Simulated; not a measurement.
Stress against strain in NbC

```
CELL_PARAMETERS angstrom
0.00000 2.20000 2.20000
2.20000 0.00000 2.20000
2.20000 2.20000 0.00000
ATOMIC_POSITIONS crystal
Nb 0.00000 0.00000 0.00000
C 0.50000 0.50000 0.50000
```

Atom numbers follow the list: Nb1, C2.

The cell comes from COD entry 1011323, which wasn't checked; take it as a given geometry. It is an old determination, and later ones may differ.

Spin polarisation is left out, and whether a magnetic state lies lower isn't shown here.

Theory: DFT, PBE, all-electron LAPW, scalar-relativistic.

Settings: a Γ-centred 14×14×14 k mesh, Fermi–Dirac smearing of 0.08 eV, basis error target 0.25 meV/atom, no spin polarisation.

The strain is applied along the Cartesian axes of the cell as listed (the other components stay zero). Fractional coordinates are held (clamped ions).

σ is the change of stress from the unstrained cell, whose pressure is 19.47 GPa (positive in compression); in σ tension is positive, so slopes are stress–strain coefficients at that pressure. In a metal the k mesh adds noise.

Only quantities that a quadratic follows smoothly over the whole series are listed; rougher ones are left out.

```
    εzz  σzz (GPa)  σxx (GPa)
-0.0300     -29.50      -4.72
-0.0200     -18.69      -3.08
-0.0100      -8.86      -1.51
 0.0000       0.00       0.00
 0.0100       7.98       1.46
 0.0300      21.60       4.19
```

**Question.** Fit the series and read off the stiffness at zero strain.

**Answer.** Least-squares fits y = p0 + p1 x + p2 x² to the rows give σzz (GPa): p1 = 850, p2 = -4400; σxx (GPa): p1 = 148, p2 = -300. So C11 = 850 GPa and C12 = 148 GPa, which gives B = (C11 + 2 C12)/3 = 382 GPa.

**Question.** One run, at εzz = 0.0200, is withheld. Predict its row.

**Answer.** The fits give 15.26, 2.85; the run gave 15.16, 2.86.

Timing: 7 timed runs behind this (inputs of 2 atoms) took 54 to 69 s of wall time each (median 58 s), on one thread of Arm Neoverse N1 or Intel Xeon Platinum 8375C (Ice Lake). Launch command: `dft run input.yaml --threads 1 --pin off --max-ram 3072MiB --backend cpu --events-out ev --progress --plain --runs-dir out`. The hosts were shared, so the times are rough. The program was a development build.
